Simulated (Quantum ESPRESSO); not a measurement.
# TiO (P-6m2) in Quantum ESPRESSO: settings compared, part 2 of 2

Quantum ESPRESSO 7.5. The steps go on from the part before.

## 3. Band structure, r2SCAN

File pw.in:

```
&CONTROL
  calculation = 'scf'
  prefix = 'pwscf'
  outdir = './tmp'
  pseudo_dir = './pseudo'
  tprnfor = .true.
  tstress = .true.
  disk_io = 'low'
/
&SYSTEM
  ibrav = 0
  celldm(1) = 8
  nat = 2
  ntyp = 2
  ecutwfc = 88
  nbnd = 15
  input_dft = 'r2scan'
  occupations = 'smearing'
  smearing = 'fd'
  degauss = 0.00367493
  nosym = .true.
/
&ELECTRONS
  conv_thr = 1d-08
  electron_maxstep = 120
  mixing_beta = 0.5
/
ATOMIC_SPECIES
Ti    47.8670 Ti_ONCV_PBE-1.2.upf
O     15.9990 O_ONCV_PBE-1.2.upf
CELL_PARAMETERS alat
  0.7159699854676   0.0000000000000   0.0000000000000
 -0.3579849927338   0.6200481957690   0.0000000000000
  0.0000000000000   0.0000000000000   0.7647957842126
ATOMIC_POSITIONS crystal
Ti     0.6666666667    0.3333333333    0.0000000000
O      0.0000000000    0.0000000000    0.5000000000
K_POINTS automatic
8 8 6 0 0 0
```

File bands.in:

```
&CONTROL
  calculation = 'bands'
  prefix = 'pwscf'
  outdir = './tmp'
  pseudo_dir = './pseudo'
  disk_io = 'low'
  verbosity = 'high'
/
&SYSTEM
  ibrav = 0
  celldm(1) = 8
  nat = 2
  ntyp = 2
  ecutwfc = 88
  nbnd = 15
  input_dft = 'r2scan'
  occupations = 'smearing'
  smearing = 'fd'
  degauss = 0.00367493
  nosym = .true.
/
&ELECTRONS
  conv_thr = 1d-08
  electron_maxstep = 120
  mixing_beta = 0.5
  diago_full_acc = .true.
  startingwfc = 'random'
/
ATOMIC_SPECIES
Ti    47.8670 Ti_ONCV_PBE-1.2.upf
O     15.9990 O_ONCV_PBE-1.2.upf
CELL_PARAMETERS alat
  0.7159699854676   0.0000000000000   0.0000000000000
 -0.3579849927338   0.6200481957690   0.0000000000000
  0.0000000000000   0.0000000000000   0.7647957842126
ATOMIC_POSITIONS crystal
Ti     0.6666666667    0.3333333333    0.0000000000
O      0.0000000000    0.0000000000    0.5000000000
K_POINTS crystal
60
 0.0000000000  0.0000000000  0.0000000000 1
 0.0714285714  0.0000000000  0.0000000000 1
 0.1428571429  0.0000000000  0.0000000000 1
 0.2142857143  0.0000000000  0.0000000000 1
 0.2857142857  0.0000000000  0.0000000000 1
 0.3571428571  0.0000000000  0.0000000000 1
 0.4285714286  0.0000000000  0.0000000000 1
 0.5000000000  0.0000000000  0.0000000000 1
 0.4444444444  0.1111111111  0.0000000000 1
 0.3888888889  0.2222222222  0.0000000000 1
 0.3333333333  0.3333333333  0.0000000000 1
 0.2916666667  0.2916666667  0.0000000000 1
 0.2500000000  0.2500000000  0.0000000000 1
 0.2083333333  0.2083333333  0.0000000000 1
 0.1666666667  0.1666666667  0.0000000000 1
 0.1250000000  0.1250000000  0.0000000000 1
 0.0833333333  0.0833333333  0.0000000000 1
 0.0416666667  0.0416666667  0.0000000000 1
 0.0000000000  0.0000000000  0.0000000000 1
 0.0000000000  0.0000000000  0.0833333333 1
 0.0000000000  0.0000000000  0.1666666667 1
 0.0000000000  0.0000000000  0.2500000000 1
 0.0000000000  0.0000000000  0.3333333333 1
 0.0000000000  0.0000000000  0.4166666667 1
 0.0000000000  0.0000000000  0.5000000000 1
 0.0714285714  0.0000000000  0.5000000000 1
 0.1428571429  0.0000000000  0.5000000000 1
 0.2142857143  0.0000000000  0.5000000000 1
 0.2857142857  0.0000000000  0.5000000000 1
 0.3571428571  0.0000000000  0.5000000000 1
 0.4285714286  0.0000000000  0.5000000000 1
 0.5000000000  0.0000000000  0.5000000000 1
 0.4583333333  0.0833333333  0.5000000000 1
 0.4166666667  0.1666666667  0.5000000000 1
 0.3750000000  0.2500000000  0.5000000000 1
 0.3333333333  0.3333333333  0.5000000000 1
 0.2962962963  0.2962962963  0.5000000000 1
 0.2592592593  0.2592592593  0.5000000000 1
 0.2222222222  0.2222222222  0.5000000000 1
 0.1851851852  0.1851851852  0.5000000000 1
 0.1481481481  0.1481481481  0.5000000000 1
 0.1111111111  0.1111111111  0.5000000000 1
 0.0740740741  0.0740740741  0.5000000000 1
 0.0370370370  0.0370370370  0.5000000000 1
 0.0000000000  0.0000000000  0.5000000000 1
 0.5000000000  0.0000000000  0.5000000000 1
 0.5000000000  0.0000000000  0.4166666667 1
 0.5000000000  0.0000000000  0.3333333333 1
 0.5000000000  0.0000000000  0.2500000000 1
 0.5000000000  0.0000000000  0.1666666667 1
 0.5000000000  0.0000000000  0.0833333333 1
 0.5000000000  0.0000000000  0.0000000000 1
 0.3333333333  0.3333333333  0.0000000000 1
 0.3333333333  0.3333333333  0.0714285714 1
 0.3333333333  0.3333333333  0.1428571429 1
 0.3333333333  0.3333333333  0.2142857143 1
 0.3333333333  0.3333333333  0.2857142857 1
 0.3333333333  0.3333333333  0.3571428571 1
 0.3333333333  0.3333333333  0.4285714286 1
 0.3333333333  0.3333333333  0.5000000000 1
```

Potentials or basis: SG15 PBE 1.2.

Run with:

```console
> OMP_NUM_THREADS=1 mpirun -n 2 pw.x -nk 2 -in pw.in > pw.out
> OMP_NUM_THREADS=1 mpirun -n 2 pw.x -nk 2 -in bands.in > bands.out
```

pw.out:

```text
This program is part of the open-source Quantum ESPRESSO suite
     for quantum simulation of materials; please cite
         "P. Giannozzi et al., J. Phys.:Condens. Matter 21 395502 (2009);
         "P. Giannozzi et al., J. Phys.:Condens. Matter 29 465901 (2017);
         "P. Giannozzi et al., J. Chem. Phys. 152 154105 (2020);
     in publications or presentations arising from this work. More details at

     IMPORTANT: XC functional enforced from input :
     Exchange-correlation= R2SCAN
                           (   0   0   0   0   0 497 498)
     Any further DFT definition will be discarded
     Please, verify this is what you really want

     K-points division:     npool     =       2
     Subspace diagonalization in iterative solution of the eigenvalue problem:
     a serial algorithm will be used

     G-vector sticks info
     --------------------
     sticks:   dense  smooth     PW     G-vecs:    dense   smooth      PW
     Sum         805     805    253                19285    19285    3525

     Using Slab Decomposition

     bravais-lattice index     =            0
     lattice parameter (alat)  =       8.0000  a.u.
     unit-cell volume          =     173.8344 (a.u.)^3
     number of atoms/cell      =            2
     number of atomic types    =            2
     number of electrons       =        18.00
     number of Kohn-Sham states=           15
     kinetic-energy cutoff     =      88.0000  Ry
     charge density cutoff     =     352.0000  Ry
     scf convergence threshold =      1.0E-08
     mixing beta               =       0.5000
     number of iterations used =            8  plain     mixing
     Exchange-correlation= R2SCAN
                           (   0   0   0   0   0 497 498)

     celldm(1)=   8.000000  celldm(2)=   0.000000  celldm(3)=   0.000000
     celldm(4)=   0.000000  celldm(5)=   0.000000  celldm(6)=   0.000000

     crystal axes: (cart. coord. in units of alat)
               a(1) = (   0.715970   0.000000   0.000000 )
               a(2) = (  -0.357985   0.620048   0.000000 )
               a(3) = (   0.000000   0.000000   0.764796 )

     reciprocal axes: (cart. coord. in units 2 pi/alat)
               b(1) = (  1.396707  0.806389 -0.000000 )
               b(2) = (  0.000000  1.612778  0.000000 )
               b(3) = (  0.000000 -0.000000  1.307539 )

     PseudoPot. # 1 for Ti read from file:
     Ti_ONCV_PBE-1.2.upf
     Pseudo is Norm-conserving, Zval = 12.0
     Generated using ONCVPSP code by D. R. Hamann
     Using radial grid of  602 points,  6 beta functions with:
                l(1) =   0
                l(2) =   0
                l(3) =   1
                l(4) =   1
                l(5) =   2
                l(6) =   2

     PseudoPot. # 2 for O  read from file:
     O_ONCV_PBE-1.2.upf
     Pseudo is Norm-conserving, Zval =  6.0
     Generated using ONCVPSP code by D. R. Hamann
     Using radial grid of  602 points,  4 beta functions with:
                l(1) =   0
                l(2) =   0
                l(3) =   1
                l(4) =   1

     atomic species   valence    mass     pseudopotential
     Ti               12.00    47.86700     Ti( 1.00)
     O                 6.00    15.99900     O ( 1.00)

     No symmetry found

   Cartesian axes

     site n.     atom                  positions (alat units)
         1        Ti     tau(   1) = (   0.3579850   0.2066827   0.0000000  )
         2        O      tau(   2) = (   0.0000000   0.0000000   0.3823979  )

     number of k points=   196  Fermi-Dirac smearing, width (Ry)=  0.0037

     Number of k-points >= 100: set verbosity='high' to print them.

     Dense  grid:    19285 G-vectors     FFT dimensions: (  36,  36,  40)

     WARNING: libxc functional with ID  497 depends
      on external parameters: check the user_guide of
      QE if you need to modify them or to check their
      default values.

     WARNING: libxc functional with ID  498 depends
      on external parameters: check the user_guide of
      QE if you need to modify them or to check their
      default values.

     Initial potential from superposition of free atoms

     starting charge      17.8893, renormalised to      18.0000
     Starting wfcs are random

     Self-consistent Calculation

     iteration #  1     ecut=    88.00 Ry     beta= 0.50
     Davidson diagonalization with overlap
     ethr =  1.00E-02,  avg # of iterations =  9.5

     total energy              =    -147.33260837 Ry
     estimated scf accuracy    <      24.61470473 Ry

     iteration #  2     ecut=    88.00 Ry     beta= 0.50
     Davidson diagonalization with overlap
     ethr =  1.00E-02,  avg # of iterations =  1.1

     total energy              =    -147.25878055 Ry
     estimated scf accuracy    <       4.21952277 Ry

     iteration #  3     ecut=    88.00 Ry     beta= 0.50
     Davidson diagonalization with overlap
     ethr =  1.00E-02,  avg # of iterations =  1.7
[... 50 lines left out ...]
     total energy              =    -147.51254007 Ry
     estimated scf accuracy    <       0.00000034 Ry

     iteration # 11     ecut=    88.00 Ry     beta= 0.50
     Davidson diagonalization with overlap
     ethr =  1.86E-09,  avg # of iterations =  1.0

     total energy              =    -147.51254007 Ry
     estimated scf accuracy    <       0.00000005 Ry

     iteration # 12     ecut=    88.00 Ry     beta= 0.50
     Davidson diagonalization with overlap
     ethr =  2.62E-10,  avg # of iterations =  1.0

     End of self-consistent calculation

     Number of k-points >= 100: set verbosity='high' to print the bands.

     the Fermi energy is    12.0561 ev

!    total energy              =    -147.51254007 Ry
     estimated scf accuracy    <          4.4E-09 Ry
     smearing contrib. (-TS)   =      -0.00002767 Ry
     internal energy E=F+TS    =    -147.51251240 Ry

     The total energy is F=E-TS. E is the sum of the following terms:
     one-electron contribution =     -45.28091049 Ry
     hartree contribution      =      29.82138358 Ry
     xc contribution           =     -21.20451232 Ry
     ewald contribution        =    -110.84847317 Ry

     convergence has been achieved in  12 iterations

     Forces acting on atoms (cartesian axes, Ry/au):

     atom    1 type  1   force =     0.00000001    0.00000010   -0.00000003
     atom    2 type  2   force =    -0.00000001   -0.00000010    0.00000003

     Total force =     0.000000     Total SCF correction =     0.000000
     SCF correction compared to forces is large: reduce conv_thr to get better values

     Computing stress (Cartesian axis) and pressure

          total   stress  (Ry/bohr**3)                   (kbar)     P=     -399.48
  -0.00225741  -0.00000000  -0.00000000         -332.08       -0.00       -0.00
  -0.00000000  -0.00225741   0.00000000           -0.00     -332.08        0.00
  -0.00000000   0.00000000  -0.00363210           -0.00        0.00     -534.30

=------------------------------------------------------------------------------=
   JOB DONE.
=------------------------------------------------------------------------------=
```

bands.out:

```text
This program is part of the open-source Quantum ESPRESSO suite
     for quantum simulation of materials; please cite
         "P. Giannozzi et al., J. Phys.:Condens. Matter 21 395502 (2009);
         "P. Giannozzi et al., J. Phys.:Condens. Matter 29 465901 (2017);
         "P. Giannozzi et al., J. Chem. Phys. 152 154105 (2020);
[... 310 lines left out ...]
     9.4816  12.7747  13.1070  13.1070  13.7553  13.7553  25.1424
[... 293 lines left out ...]
   -48.9270 -24.1035 -23.9584 -23.9566  -8.3376   5.6147   5.7768   6.7812
    11.5823  13.3532  13.7574  14.3712  14.7056  19.2628  21.4076

=------------------------------------------------------------------------------=
   JOB DONE.
=------------------------------------------------------------------------------=
```

What came out:

- Free energy: -2007.0104 eV
- Pressure: -39.9 GPa
- Band gap on the k mesh: 0.20 eV, direct
- Band gap along the path: 0.20 eV, direct

Stress tensor (GPa, compression positive):
```
-33.21   0.00   0.00
  0.00 -33.21   0.00
  0.00   0.00 -53.43
```

Levels at the corners of the path, in eV from the valence-band top:
| point | band 5 | band 6 | band 7 | band 8 | band 9 | band 10 | band 11 | band 12 | band 13 | band 14 |
| --- | --- | --- | --- | --- | --- | --- | --- | --- | --- | --- |
| Γ | -21.11 | -4.76 | -4.09 | -4.09 | -2.51 | 0.79 | 1.12 | 1.12 | 1.77 | 1.77 |
| M | -20.40 | -7.07 | -5.28 | -4.14 | -1.65 | 1.42 | 1.62 | 2.13 | 2.36 | 4.65 |
| K | -20.31 | -6.22 | -5.79 | -5.27 | -0.08 | 0.59 | 0.79 | 1.05 | 2.87 | 8.39 |
| Γ | -21.11 | -4.76 | -4.09 | -4.09 | -2.51 | 0.79 | 1.12 | 1.12 | 1.77 | 1.77 |
| A | -20.64 | -7.70 | -3.86 | -3.86 | 0.00 | 0.20 | 0.20 | 1.85 | 1.85 | 5.77 |
| L | -20.37 | -6.35 | -6.28 | -4.81 | -0.92 | 1.22 | 1.97 | 2.34 | 2.68 | 6.41 |
| H | -20.32 | -6.37 | -6.21 | -5.21 | -0.40 | 1.37 | 1.77 | 2.38 | 2.72 | 7.28 |
| A | -20.64 | -7.70 | -3.86 | -3.86 | 0.00 | 0.20 | 0.20 | 1.85 | 1.85 | 5.77 |
| L | -20.37 | -6.35 | -6.28 | -4.81 | -0.92 | 1.22 | 1.97 | 2.34 | 2.68 | 6.41 |
| M | -20.40 | -7.07 | -5.28 | -4.14 | -1.65 | 1.42 | 1.62 | 2.13 | 2.36 | 4.65 |
| K | -20.31 | -6.22 | -5.79 | -5.27 | -0.08 | 0.59 | 0.79 | 1.05 | 2.87 | 8.39 |
| H | -20.32 | -6.37 | -6.21 | -5.21 | -0.40 | 1.37 | 1.77 | 2.38 | 2.72 | 7.28 |

Caveat: the potentials were made for another functional, which shifts forces and pressure; the pressure on the cell as given is tens of GPa. r2SCAN opens gaps a little over a GGA but as a rule still falls short of measured ones.
